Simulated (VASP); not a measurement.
Crystal: PtS.

```
Pt S
1.0
     3.49446    0.00000    0.00000
     0.00000    3.49446    0.00000
     0.00000    0.00000    6.11629
Pt S
2 2
Direct
  0.50000 0.00000 0.50000
  0.00000 0.50000 0.00000
  0.00000 0.00000 0.75000
  0.00000 0.00000 0.25000
```

The cell comes from a database or a generator and needn't be the stable form of this composition.

* Program: VASP 6.6.1
* Task: relaxation of cell and atoms
* Functional: LDA
* Potentials or basis: VASP PAW LDA potentials, release 64 (Pt, S)
* Cutoff: 600 eV
* k mesh: 10 × 10 × 6
* Occupations: gaussian, width 0.02 eV
* Spin: no spin polarisation

At the start: pressure -5.8 GPa; volume 18.67 Å³/atom.

Problem. Where does the relaxation end?

Solution. Over 9 steps the energy falls by 12.8 meV/atom and the volume is 17.97 Å³/atom (-3.7 %); space group P4_2/mmc (No. 131, to 0.05 Å).

Step by step:
```tsv
step	energy change (eV)	largest force (eV/Å)	pressure (GPa)	volume (Å³)
1	0.0000	0.0000	-5.77	74.69
2	0.1216	0.0000	12.80	67.65
3	-0.0504	0.0000	-0.19	72.11
4	-0.0505	0.0000	-0.06	72.06
5	-0.0504	0.0000	0.06	72.00
6	-0.0511	0.0000	0.10	71.92
7	-0.0513	0.0000	0.14	71.84
8	-0.0512	0.0000	-0.27	72.00
9	-0.0513	0.0000	0.00	71.89
```

Final structure:
```yaml
crystal:
  lattice:
    - [3.44688, 0.00000, 0.00000]
    - [0.00000, 3.44688, 0.00000]
    - [0.00000, 0.00000, 6.05119]
  atoms:
    - { symbol: Pt, position: [0.50000, 0.00000, 0.50000] }
    - { symbol: Pt, position: [0.00000, 0.50000, 0.00000] }
    - { symbol: S, position: [0.00000, 0.00000, 0.75000] }
    - { symbol: S, position: [0.00000, 0.00000, 0.25000] }
```

The LDA cell relaxation behind this (4 atoms in its input) needed 5.8 min of wall time on one MPI rank of Intel Xeon Platinum 8488C (Sapphire Rapids). Launch command: `mpirun -np 1 vasp_std > vasp.out`. The host was shared, so the time is rough.
